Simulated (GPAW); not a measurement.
Runs of GPAW 26.7.0 on Fe. It takes space group Fmmm (No. 69, orthorhombic). The conventional cell has a = 2.997 Å, b = 3.883 Å, c = 3.930 Å, α = 90.00°, β = 90.00°, γ = 90.00°. Around Fe (site symmetry mmm) lie 12 Fe at 2.45 to 2.76 Å. 

```tsv
level	gap on the mesh (eV)	pressure (GPa)	moment (μB)	relaxed volume (Å³/atom)
PBEsol+D4	none	0.0	2.08	10.81
PBEsol+D3(BJ)	none	0.0	2.08	10.71
PBEsol+D3	none	0.0	2.08	(a)
PBEsol	none	0.0	2.09	10.93
PBEsol+D3(BJ)+ATM	none	0.0	2.08	(b)
```

Alike in all rows: task relaxation of cell and atoms; potentials or basis PAW data sets generated in the run's folder for this functional, pw; spin collinear, ferromagnetic start; cell relaxed; k mesh 9 × 9 × 9; cutoff (eV) 600; smearing fermi-dirac 0.05 eV.

Q: Fill in the values left out.

A: (a) 10.72; (b) 10.76.

Caveats: each step starts from the last one's moments, so a moment once lost doesn't come back; the real-space grid changes only in steps as the cell moves; pairwise dispersion overbinds metals, which lowers pressure and volume (some runs).

A gap of «none» marks a metal or a gap under the smearing width.

Time and hardware: 5 timed runs behind this took 2.2 to 2.7 min of wall time each (median 2.4 min), on one thread of Arm Neoverse V2. Of these: PBEsol cell relaxation, 2.2 min; PBEsol+D4 cell relaxation, 2.7 min. The times give a sense of scale, and aren't a controlled comparison. The hosts were shared with other jobs, which can slow a run.
